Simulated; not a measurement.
Point defect: Fe on an Al site in AlN

The calculation used DFT PBE, scalar-relativistic, plane waves, PAW. Run with 420 eV cutoff, 2×2×2 k-mesh, shifted by half a step, Gaussian smearing of 0.01 eV, collinear spin.

Host crystal, relaxed:

```cif
data_structure
_symmetry_space_group_name_H-M 'P 1'
_symmetry_Int_Tables_number 1
_cell_length_a 3.1302
_cell_length_b 3.1302
_cell_length_c 5.0180
_cell_angle_alpha 90.000
_cell_angle_beta 90.000
_cell_angle_gamma 120.000
_cell_volume 42.58
loop_
_atom_site_label
_atom_site_type_symbol
_atom_site_fract_x
_atom_site_fract_y
_atom_site_fract_z
_atom_site_occupancy
Al1 Al 0.66667 0.33333 0.49923 1
Al2 Al 0.33333 0.66667 0.99923 1
N1 N 0.66667 0.33333 0.88077 1
N2 N 0.33333 0.66667 0.38077 1
```

Supercell of 36 atoms, rows in host cell vectors: -1 -2 -1; -1 1 -1; 2 1 -1. Atoms relax at the host's cell from a start displaced at random by 0.05 Å near the defect, so other minima may exist. The cell is small, so energies carry finite-size errors of tenths of an eV. The host's Kohn–Sham gap is 4.03 eV.

Defect: Fe on an Al site, charge -1.

Command:

```bash
dft run input.yaml --threads 4 --pin off --max-ram 10240MiB --backend cpu --events-out ev --progress --plain --runs-dir out
```

The input:

```yaml
crystal:
  lattice:
    - [0.0, -5.4216800216, -5.0180433219]
    - [-4.6953126299, 2.7108400108, -5.0180433219]
    - [4.6953126299, 2.7108400108, -5.0180433219]
  atoms:
    - { symbol: Fe, position: [0.3854759174, 0.0528311226, 0.0557508419], spin: 4.0 }
    - { symbol: Al, position: [0.0544432001, 0.3897084953, 0.0554064905] }
    - { symbol: Al, position: [0.3891179874, 0.7217504454, 0.3887183825] }
    - { symbol: Al, position: [0.3891121476, 0.3897147217, 0.7207557139] }
    - { symbol: Al, position: [0.0544502112, 0.056417481, 0.3887152565] }
    - { symbol: Al, position: [0.7224051722, 0.7217406703, 0.0554035474] }
    - { symbol: Al, position: [0.7225787545, 0.3898717943, 0.3888739164] }
    - { symbol: Al, position: [0.0560199862, 0.7233223346, 0.7223304804] }
    - { symbol: Al, position: [0.7224141997, 0.0564102295, 0.7207467751] }
    - { symbol: Al, position: [0.1096653893, 0.1123322133, 0.7759713273] }
    - { symbol: Al, position: [0.7780177729, 0.4453207265, 0.7774526339] }
    - { symbol: Al, position: [0.1096671925, 0.7769682975, 0.1113311062] }
    - { symbol: Al, position: [0.1111570945, 0.4453290132, 0.4443255182] }
    - { symbol: Al, position: [0.7787854901, 0.1121958705, 0.1111963419] }
    - { symbol: Al, position: [0.4450324274, 0.7769654681, 0.7759710221] }
    - { symbol: Al, position: [0.4448910129, 0.4460876286, 0.1111993835] }
    - { symbol: Al, position: [0.7780312936, 0.7784515643, 0.4443238908] }
    - { symbol: Al, position: [0.4449135576, 0.1122041525, 0.4450968235] }
    - { symbol: "N", position: [0.2589294466, 0.9287518107, 0.9191578932] }
    - { symbol: "N", position: [0.9285716246, 0.2626373223, 0.9278684339] }
    - { symbol: "N", position: [0.2615660356, 0.5958822474, 0.2616419019] }
    - { symbol: "N", position: [0.2615667435, 0.2626391872, 0.5948809085] }
    - { symbol: "N", position: [0.9285798104, 0.9288677297, 0.2616411201] }
    - { symbol: "N", position: [0.5953342182, 0.5958686406, 0.9278700312] }
    - { symbol: "N", position: [0.5953703294, 0.2626723319, 0.2616617662] }
    - { symbol: "N", position: [0.9285192228, 0.5958177077, 0.594819406] }
    - { symbol: "N", position: [0.5953457597, 0.9288594351, 0.5948781887] }
    - { symbol: "N", position: [0.3152344404, 0.3290092234, 0.980928879] }
    - { symbol: "N", position: [0.9830575983, 0.6503559453, 0.9838639945] }
    - { symbol: "N", position: [0.3149684817, 0.9818651036, 0.3249396472] }
    - { symbol: "N", position: [0.317552891, 0.6503620515, 0.6493696814] }
    - { symbol: "N", position: [0.9840042944, 0.3180615112, 0.3170501919] }
    - { symbol: "N", position: [0.6576070651, 0.9831155346, 0.979012253] }
    - { symbol: "N", position: [0.6507612552, 0.6512962032, 0.317048007] }
    - { symbol: "N", position: [0.9830607335, 0.9848571687, 0.6493653986] }
    - { symbol: "N", position: [0.6507535907, 0.3180495433, 0.6503018045] }
  host:
    lattice:
      - [3.1302084199, 0.0, 0.0]
      - [-1.56510421, 2.7108400108, 0.0]
      - [0.0, 0.0, 5.0180433219]
    atoms:
      - { symbol: Al, position: [0.6666666667, 0.3333333333, 0.4992342259] }
      - { symbol: Al, position: [0.3333333333, 0.6666666667, 0.9992342259] }
      - { symbol: "N", position: [0.6666666667, 0.3333333333, 0.8807657741] }
      - { symbol: "N", position: [0.3333333333, 0.6666666667, 0.3807657741] }
total_charge: -1
basis:
  ecutwfc: 420
  xc_grid: 2
kpoints:
  mp_grid: { grid: [2, 2, 2], shift: [0.5, 0.5, 0.5] }
hamiltonian:
  xc: pbe
scf:
  occupations: { method: gaussian, width: 0.01 }
output:
  forces: true
  stress: false
  eigenvalues: true
  populations: true
  charged_corrections:
    defect_position: [0.38914415, 0.05581081, 0.05581081]
    epsilon: [[8.2944, 0.0, 0.0], [0.0, 8.2944, 0.0], [0.0, 0.0, 9.8365]]
  write_density: true
  write_potential: true
  elf: true
  volumetric_format: npy
magnetization:
  spin_polarized: true
relax:
  adjacent_minimum: "off"
  f_tol: 0.025
  max_steps: 45
```

From the output:

```
Warning: RAYON_NUM_THREADS=4 ignored (pool sized by the plan → 4); use --threads N
Crystal: 36 atoms, lattice volume = 383.225 Å³
Basis set: ecut = 420 eV, 7511 PW (Γ), exchange–correlation on 100×100×100 points (8 copies of the dense FFT grid, shifted against one another)
Bands: 117, of which v1, the nominal top of the filled ones, is band 79 counted from 1 (78 counted from 0)
Symmetry: 1 space group operations
Space group: P1 (ITA 1), of the structure as read, at distance tolerance 7.3e-5 Å
k-points: 4 of 8 (time reversal used)
relax step   1: F+E_penalty+E_count = -20565.79393303 eV  Δ(F+E_penalty+E_count) = +0.000e0 eV  max|allowed force component| = 1.681e0 eV/Å  Δτ_max = 0.0000 Å
relax step   2: F+E_penalty+E_count = -20565.99920994 eV  Δ(F+E_penalty+E_count) = -2.053e-1 eV  max|allowed force component| = 8.968e-1 eV/Å  Δτ_max = 0.0525 Å
relax step   3: F+E_penalty+E_count = -20566.06901956 eV  Δ(F+E_penalty+E_count) = -6.981e-2 eV  max|allowed force component| = 1.348e-1 eV/Å  Δτ_max = 0.0689 Å
relax step   4: F+E_penalty+E_count = -20566.06991442 eV  Δ(F+E_penalty+E_count) = -8.949e-4 eV  max|allowed force component| = 1.100e-1 eV/Å  Δτ_max = 0.0480 Å
relax step   5: F+E_penalty+E_count = -20566.05791872 eV  Δ(F+E_penalty+E_count) = +1.200e-2 eV  max|allowed force component| = 2.901e-1 eV/Å  Δτ_max = 0.0346 Å
relax step   6: F+E_penalty+E_count = -20566.07494286 eV  Δ(F+E_penalty+E_count) = -5.028e-3 eV  max|allowed force component| = 2.886e-2 eV/Å  Δτ_max = 0.0168 Å
relax step   7: F+E_penalty+E_count = -20566.07505207 eV  Δ(F+E_penalty+E_count) = -1.092e-4 eV  max|allowed force component| = 6.481e-3 eV/Å  Δτ_max = 0.0033 Å
SCF converged after 7 iterations
Free energy (F): -20566.075052 eV
E sigma→0 (E₀):  -20566.075052 eV
Fermi energy:    10.181000 eV
```

The relaxation gained 0.28 eV in 7 steps. The run took 3.5 min on 4 threads of Arm Neoverse V2, on a shared host, peak memory 1.2 GiB.